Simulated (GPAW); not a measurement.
Cd:

```
Cd
1.0
     1.54095    0.88967    2.34711
    -1.54095    0.88967    2.34711
     0.00000   -1.77933    2.34711
Cd
1
Cartesian
  0.0000 0.0000 0.0000
```

This isn't the form of Cd at room conditions, which is hcp.

The cell isn't the ideal one: volume scaled by 0.88.

```yaml
Program: GPAW 26.7.0
Task: relaxation of cell and atoms
Functional: BLYP
Potentials_or_basis: PAW data sets generated in the run's folder for this functional
Cutoff: 600 eV
Basis: pw
k_mesh: 10 × 10 × 10
Occupations: fermi-dirac, width 0.05 eV
Spin: no spin polarisation
```

At the start: pressure 17.2 GPa; volume 19.31 Å³/atom.

Task: How do energy, volume and symmetry change on relaxing?

Result: Over 16 steps the energy falls by 260.4 meV/atom and the volume is 26.66 Å³/atom (+38.1 %); space group R-3m (No. 166, to 0.05 Å).

Step by step:
```csv
step,energy change (eV),largest force (eV/Å),pressure (GPa),volume (Å³)
1,0.0000,0.0000,17.23,19.31
2,-0.1450,0.0000,9.17,21.10
3,-0.2369,0.0000,2.36,23.89
4,-0.2490,0.0000,0.81,25.13
5,-0.2512,0.0000,0.17,25.87
6,-0.2514,0.0000,-0.01,26.09
7,-0.2516,0.0000,-0.07,26.18
8,-0.2513,0.0000,-0.72,27.26
9,-0.2528,0.0000,-0.27,26.54
10,-0.2530,0.0000,-0.22,26.49
11,-0.2535,0.0000,-0.07,26.28
12,-0.1617,0.0000,7.54,23.12
13,-0.2433,0.0000,-1.42,28.81
14,-0.2598,0.0000,-0.49,27.17
15,-0.2596,0.0000,0.45,26.24
16,-0.2604,0.0000,0.01,26.66
```

Final structure:
```yaml
crystal:
  lattice:
    - [1.79768, 1.03789, 2.38163]
    - [-1.79768, 1.03789, 2.38163]
    - [0.00000, -2.07578, 2.38163]
  atoms:
    - { symbol: Cd, position: [0.00000, 0.00000, 0.00000] }
```

Caveat: the real-space grid changes only in steps as the cell moves.

Time and hardware: the BLYP cell relaxation behind this needed 5 min on one thread of Arm Neoverse V1. The host was shared with other jobs, which can slow a run.
